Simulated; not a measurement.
H9BrO4 — ⁷⁹Br NMR of the central transition

Cell: a Materials Project structure (computed, not necessarily an observed phase).

```
H Br O
1.0
     7.17138    0.00000    0.00000
    -2.60218    7.07247    0.00000
    -0.68182   -0.59076   11.53098
H Br O
36 4 16
Cartesian
  -0.6645 6.2884 9.5459
  -0.5123 6.6110 7.9793
  4.6320 0.0804 1.6808
  5.8081 -0.0518 2.7051
  6.0438 0.5381 9.4649
  2.7722 6.1568 8.6405
  -0.1054 -0.2845 8.5799
  4.7396 5.7937 3.6012
  0.8023 -0.1314 2.7338
  1.5944 5.2589 9.6363
  2.4528 4.3624 8.6140
  2.7346 1.1318 2.3952
  2.3976 1.1036 3.9247
  3.0911 2.2371 7.8095
  4.1537 3.0172 8.6999
  -0.3957 3.2811 2.9600
  1.1932 2.6504 2.9764
  0.8532 3.9894 3.9095
  -1.0908 3.3293 9.6837
  -1.3876 4.5592 8.7125
  5.1940 1.9204 2.8248
  4.9947 3.2003 3.8570
  0.6048 3.5010 6.4092
  -0.4161 3.0946 7.7095
  2.9717 4.4905 1.2238
  4.2565 3.6184 1.8233
  2.2595 4.6214 5.4053
  0.9540 5.5235 5.4773
  2.5551 2.0891 9.9188
  3.2520 2.8963 0.0786
  1.2051 1.6380 10.8683
  5.4553 0.9097 5.6726
  -0.3804 0.0789 5.6322
  -0.1775 1.9695 6.3873
  -3.0880 6.0454 11.2182
  4.0361 4.5349 11.5309
  4.4519 4.7351 5.6103
  -0.8191 1.5035 11.3226
  3.1417 0.6356 6.0306
  0.5393 5.3373 11.4743
  -1.1333 6.2811 8.6713
  4.9207 0.4125 2.5733
  6.1116 0.0443 8.5836
  -2.4990 6.2439 2.7243
  1.9698 5.2369 8.6907
  2.0057 1.2963 3.0281
  3.1813 2.7797 8.6356
  0.6407 3.5137 3.0231
  -1.3748 3.5567 8.7643
  5.3439 2.9371 2.9668
  0.2603 2.7481 6.9918
  3.6423 3.7974 1.0510
  1.2559 4.5845 5.3181
  2.2277 1.6815 10.8020
  -0.7374 0.9976 5.5336
  4.2059 5.1667 10.8046
```

Atom numbers follow the list; atoms alike are taken as one site, whose name carries the number of the first.

All values are calculated (DFT, PBE, plane waves and PAW, scalar-relativistic, 420 eV cutoff, Γ-centred 3×3×2 k-points, Fermi–Dirac smearing 0.02 eV), not measured.

⁷⁹Br has I = 3/2 and Q = 308.7 mb (Pyykkö 2018); at 21.1 T its Larmor frequency is ν₀ = 225.9 MHz. Only the quadrupole interaction is simulated: positions count from each site's isotropic chemical shift, and shift anisotropy, dipolar and J coupling are left out.

Simulated pattern of one Br site (static powder, Gaussian broadening 300 kHz):

(offset (kHz), height): (-4253.5, 0), (-3968.2, 14), (-3682.8, 36), (-3397.5, 39), (-3112.1, 41), (-2826.8, 44), (-2541.4, 47), (-2256.1, 50), (-1970.8, 54), (-1685.4, 59), (-1400.1, 67), (-1114.7, 81), (-829.4, 100), (-544.0, 88), (-258.7, 80), (26.6, 79), (312.0, 78), (597.3, 96), (882.7, 70), (1168.0, 43), (1453.4, 37), (1738.7, 32), (2024.1, 13), (2309.4, 0)

Task: Which |C_Q| and η does the pattern imply?

Result: The pattern spans 5904 kHz before broadening and its centre of gravity is at -814 kHz, which fixes P_Q; the places of the horns and steps fix η. That gives P_Q = 85.7 MHz, |C_Q| = 80.2 MHz and η = 0.65, the values that the calculation gives site Br40 (4 H at 2.12–2.60 Å; also 4 O at 3.13–3.41 Å). The other sites have |C_Q| = 24.1, 31.7, 28.7 MHz. The sign of C_Q can't be read from the pattern.

With ν_Q/ν₀ up to 0.18, terms beyond second order are no longer negligible.

The run behind this (56 atoms in its input) took 2.7 min on one thread of Arm Neoverse V1. Launch command: `dft run input.yaml --threads 1 --pin off --max-ram 2560MiB --backend cpu --events-out ev --progress --plain --runs-dir out`. The host was shared with other jobs. The program was a development build.
